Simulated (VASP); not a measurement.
# AlPt (Pm-3m) in VASP: a series of runs, part 2 of 2

VASP 6.6.1. Earlier steps stand in the parts before.

### Step 4. Equation of state, PBEsol, 14.05 Å³/atom (a relaxed cell with its volume scaled by 0.98)

INCAR reads:

```
ALGO = Normal
EDIFF = 1E-7
ENCUT = 520
GGA = PS
ISIF = 2
ISMEAR = -1
LASPH = True
LCHARG = False
LREAL = False
LWAVE = False
NELM = 80
PREC = Accurate
SIGMA = 0.05
```

KPOINTS reads:

```
k-points
0
Gamma
  8 8 8
```

POSCAR reads:

```
AlPt                                    
1.0
    3.0399428810      0.0000000000      0.0000000000
    0.0000000000      3.0399428810      0.0000000000
   -0.0000000000      0.0000000000      3.0399428810
  Pt              Al            
     1     1
Direct
     0.5000000000000000    0.5000000000000000    0.5000000000000000
     0.0000000000000000    0.0000000000000000    0.0000000000000000
```

Command:

```sh
$ cat potpaw_PBE.64/Pt/POTCAR potpaw_PBE.64/Al/POTCAR > POTCAR
$ mpirun -np 1 vasp_std > vasp.out
```

Run time: 6.6 s. Hardware: 1 thread of Intel Xeon Platinum 8375C at 2.90GHz (Ice Lake), shared host; peak memory 0.14 GiB.

Results (log left out):

```yaml
Free_energy: -12.9252 eV
Pressure: 4.2 GPa
Band_gap_on_the_k_mesh: none (metal or under the smearing width)
```

Caveat: the PAW data sets were made with another functional, which shifts forces and pressure a little.

### Step 5. Equation of state, PBEsol, 14.33 Å³/atom

INCAR is that of step 4.

KPOINTS is that of step 4.

POSCAR reads:

```
AlPt                                    
1.0
    3.0604836587      0.0000000000      0.0000000000
    0.0000000000      3.0604836587      0.0000000000
   -0.0000000000      0.0000000000      3.0604836587
  Pt              Al            
     1     1
Direct
     0.5000000000000000    0.5000000000000000    0.5000000000000000
     0.0000000000000000    0.0000000000000000    0.0000000000000000
```

Command:

```sh
$ cat potpaw_PBE.64/Pt/POTCAR potpaw_PBE.64/Al/POTCAR > POTCAR
$ mpirun -np 1 vasp_std > vasp.out
```

Wall time 6.3 s (1 thread of Intel Xeon Platinum 8375C at 2.90GHz (Ice Lake), shared host); peak memory 0.14 GiB.

It converged, with:

```
Free energy            : -12.9325 eV
Pressure               : -0.1 GPa
Band gap on the k mesh : none (metal or under the smearing width)
```

Caveat: the PAW data sets were made with another functional, which shifts forces and pressure a little.

### Step 6. Equation of state, PBEsol, 14.62 Å³/atom (a relaxed cell with its volume scaled by 1.02)

INCAR is that of step 5.

KPOINTS is that of step 5.

POSCAR reads:

```
AlPt                                    
1.0
    3.0807523531      0.0000000000      0.0000000000
    0.0000000000      3.0807523531      0.0000000000
   -0.0000000000      0.0000000000      3.0807523531
  Pt              Al            
     1     1
Direct
     0.5000000000000000    0.5000000000000000    0.5000000000000000
     0.0000000000000000    0.0000000000000000    0.0000000000000000
```

Potentials or basis: VASP PAW PBE potentials, release 64 (Pt, Al).

Command:

```sh
$ cat potpaw_PBE.64/Pt/POTCAR potpaw_PBE.64/Al/POTCAR > POTCAR
$ mpirun -np 1 vasp_std > vasp.out
```

Run time: 6.9 s. Hardware: 1 thread of Intel Xeon Platinum 8375C at 2.90GHz (Ice Lake), shared host; peak memory 0.14 GiB.

Results (log left out):

* Free energy: -12.9253 eV
* Pressure: -4.0 GPa
* Band gap on the k mesh: none (metal or under the smearing width)

Caveat: the PAW data sets were made with another functional, which shifts forces and pressure a little.

### Step 7. Equation of state, PBEsol, 14.91 Å³/atom (a relaxed cell with its volume scaled by 1.04)

INCAR is that of step 6.

KPOINTS is that of step 6.

POSCAR reads:

```
AlPt                                    
1.0
    3.1007577991      0.0000000000      0.0000000000
    0.0000000000      3.1007577991      0.0000000000
   -0.0000000000      0.0000000000      3.1007577991
  Pt              Al            
     1     1
Direct
     0.5000000000000000    0.5000000000000000    0.5000000000000000
     0.0000000000000000    0.0000000000000000    0.0000000000000000
```

Command:

```sh
$ cat potpaw_PBE.64/Pt/POTCAR potpaw_PBE.64/Al/POTCAR > POTCAR
$ mpirun -np 1 vasp_std > vasp.out
```

It took 6.6 s on 1 thread of Intel Xeon Platinum 8375C at 2.90GHz (Ice Lake), shared host; peak memory 0.14 GiB.

Results (log left out):

```
Free energy            : -12.9050 eV
Pressure               : -7.4 GPa
Band gap on the k mesh : none (metal or under the smearing width)
```

Caveat: the PAW data sets were made with another functional, which shifts forces and pressure a little.

### Step 8. Equation of state, PBEsol

This run uses another cell than the first one, of 14.33 Å³/atom, 0.970 times its volume.

No new run: the results of the series are fitted here.

Results:

```
Equilibrium volume                      : 14.33 Å³/atom
Bulk modulus                            : 204 GPa
Pressure derivative of the bulk modulus : 4.7 (rough: it moves with the points fitted)
```

Energy against volume, from the lowest point:
| volume (Å³/atom) | energy (meV/atom) |
| --- | --- |
| 13.760 | 15.49 |
| 14.046 | 3.66 |
| 14.333 | 0.00 |
| 14.620 | 3.64 |
| 14.906 | 13.77 |

Caveat: the PAW data sets were made with another functional, which shifts forces and pressure a little. The run has no spin-orbit coupling, so splittings on Pt are missing.

### Step 9. The reference run

An earlier run on the cell as given: functional PBEsol; potentials or basis VASP PAW PBE potentials, release 64 (Pt, Al); cutoff 520 eV; k mesh 9 × 9 × 9; occupations fermi-dirac, width 0.05 eV; no spin polarisation.

* Pressure: -5.8 GPa
* Band gap on the k mesh: none (metal or under the smearing width)

### Step 10. Overview

```tsv
task	level	potentials or basis	cell	k mesh	smearing	ladder	gap on the mesh (eV)	pressure (GPa)
density of states	LDA	VASP PAW LDA potentials, release 64 (Pt, Al)	Pm-3m, 14.77 Å³/atom	9 × 9 × 9	gaussian 0.05 eV	-	none	-9.3
equation of state	PBEsol	VASP PAW PBE potentials, release 64 (Pt, Al)	Pm-3m, 14.33 Å³/atom	8 × 8 × 8	fermi-dirac 0.05 eV	gaps	-	-
single point	PBEsol	VASP PAW PBE potentials, release 64 (Pt, Al)	Pm-3m, 14.77 Å³/atom	9 × 9 × 9	fermi-dirac 0.05 eV	free	none	-5.8
```

Alike in all rows: no spin polarisation; cutoff (eV) 520.

Caveats: the PAW data sets were made with another functional, which shifts forces and pressure a little (some runs).

Total energies depend on the potentials used, so only differences within one code and one set of settings carry meaning.
